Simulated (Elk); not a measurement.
# Deep levels in Rb

```yaml
crystal:
  lattice:
    - [5.08821, 0.00000, 0.00000]
    - [-2.54410, 4.40652, 0.00000]
    - [0.00000, 0.00000, 8.44206]
  atoms:
    - { symbol: Rb, position: [0.33333, 0.66667, 0.25000] }
    - { symbol: Rb, position: [0.66667, 0.33333, 0.75000] }
```

Atoms are numbered in the order listed.

The cell is the one relaxed in the Materials Project (mp-975129), not relaxed further here; entries there can be hypothetical.

All numbers below come from DFT, PBE, all-electron APW+lo, Dirac cores, scalar-relativistic bands (Elk 11.2.3 with local patches).

Sampling and basis: a Γ-centred 7×7×4 k mesh, Fermi–Dirac smearing of 0.0816 eV, R·Kmax = 8 on the mean sphere radius, lmax = 10, no spin polarisation; local orbitals for empty d or f shells were added to the species files; no run of a second program bears this one out, and levels, gaps and moments can depend on Elk's basis and start.

Levels are Kohn–Sham eigenvalues in eV below the Fermi level. Cores are solved by the Dirac equation on point nuclei, without Breit or QED terms; the bands are scalar-relativistic. These are initial-state values: measured binding energies are usually larger (except deep s levels of the heaviest atoms), while splittings and shifts carry over better.

(1) List the core levels of Rb1.

(2) What are the spin–orbit splittings of the core shells of Rb1?

## Answers

(1) 1s 15025.2, 2s 2004.2, 2p1/2 1817.48, 2p3/2 1756.70, 3s 294.89, 3p1/2 228.00, 3p3/2 218.87, 3d3/2 101.87, 3d5/2 100.32.

(2) 2p 60.8 eV, 3p 9.1 eV, 3d 1.6 eV.

Cost: the Elk run behind this (2 atoms in its input) took 7.9 min (wall time) on one thread of Arm Neoverse V1. Command: `OMP_NUM_THREADS=1 elk`. The host was shared, so the time is rough.
